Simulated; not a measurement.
Electric field gradients in HfS

Level of theory: DFT PBEsol, scalar-relativistic, plane waves, PAW. Cutoff 420 eV, 12×12×12 k-points (Γ-centred), Fermi-Dirac smearing of 0.15 eV. No spin polarisation.

Equilibrium structure at this level:
```xyz
2
Lattice="3.3586 0.0000 0.0000 -1.6793 2.9086 0.0000 0.0000 0.0000 3.4074" Properties=species:S:1:pos:R:3 pbc="T T T"
Hf    0.0000    0.0000    0.0000
S     1.6793    0.9695    1.7037
```

In a metal these results depend on the k mesh and the smearing. A semilocal functional can close a gap that the real compound has. Spin–orbit coupling is left out, which matters for gradients at heavy nuclei.

Question: Give V_zz (10²¹ V/m²) and the asymmetry η at each distinct site.

Answer:
```csv
atom,V_zz,η
Hf (atom 1),5.47,0.00
S (atom 2),1.43,0.00
```

Whether HfS exists in this form wasn't checked.

Run time: a run of the calculation behind this (2 atoms in its input, 2 SCF iterations) took 7.5 s on one thread of Intel Xeon Platinum 8259CL (Skylake/Cascade Lake), with a peak memory of 0.51 GiB. The host was shared, so the time is rough. The program was a development build.
